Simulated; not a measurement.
**How well defined is a computed U? ThNF by linear response**

```
F N Th
1.0
     2.00734    1.15894    6.83334
    -2.00734    1.15894    6.83334
     0.00000   -2.31788    6.83334
F N Th
2 2 2
Direct
  0.13110 0.13110 0.13110
  0.86890 0.86890 0.86890
  0.62298 0.62298 0.62298
  0.37702 0.37702 0.37702
  0.73803 0.73803 0.73803
  0.26197 0.26197 0.26197
```

Plane waves and PAW, scalar-relativistic (no spin–orbit coupling), 6×6×6 k-mesh, space group R-3m; spin: none. U acts on the Th 5f shell and is computed by perturbation theory on the q mesh given, once or until it repeats.

Task: What U results, and how much does the protocol matter?

Result: 
```
functional             mode  start  q mesh                          projectors  cutoff (eV)       U (eV)  occupation in the last response cycle  gap with U
       PBE         one shot  U = 0   2×2×2  all electron orthogonalised atomic          420  Th 5f: 2.61                                   0.70     2.31 eV
       PBE  self-consistent  U = 0   2×2×2  all electron orthogonalised atomic          420  Th 5f: 2.37                                   0.57     2.31 eV
       PBE         one shot  U = 0   1×1×1  all electron orthogonalised atomic          420  Th 5f: 2.37                                   0.70     2.31 eV
    r2SCAN         one shot  U = 0   2×2×2  all electron orthogonalised atomic          500  Th 5f: 2.60                                   0.66     2.63 eV
       PBE         one shot  U = 0   2×2×2               orthogonalised atomic          420  Th 5f: 2.44                                   0.75     2.31 eV
```

U is the difference of the inverse responses of the shell's occupation to a shift of its level, χ0⁻¹ − χ⁻¹. For the run that gives 2.44 eV: 1/(-0.2147) − 1/(-0.1407) = -4.66 + 7.11 = 2.45 eV (rounding, and the run's inverting the responses of all sites together, shift the last digit). χ0 is the response at fixed potentials; the self-consistent χ is smaller in size, because the electrons' repulsion opposes the change. With all else alike, changing the q mesh from 2×2×2 to 1×1×1 moves U by -0.24 eV; changing the projectors from all electron orthogonalised atomic to orthogonalised atomic moves U by -0.17 eV; changing the mode from one shot to self-consistent moves U by -0.24 eV.

Caveats: U still moves with the q mesh, and no finer one shows it settled; its cell was relaxed in this study with PBE, without a dispersion term; the structure was taken from the Materials Project database, whose cells are computed, and wasn't matched to a measured crystal.

Time and hardware: 5 timed runs behind this (inputs of 6 atoms) needed 7.3 to 65 s of wall time each (median 18 s), on 8 threads of Arm Neoverse V2. Launch command: `dft run input.yaml --threads 8 --pin off --max-ram 12288MiB --backend cpu --events-out ev --progress --plain --runs-dir out`. The hosts were shared, and the program was a development build.
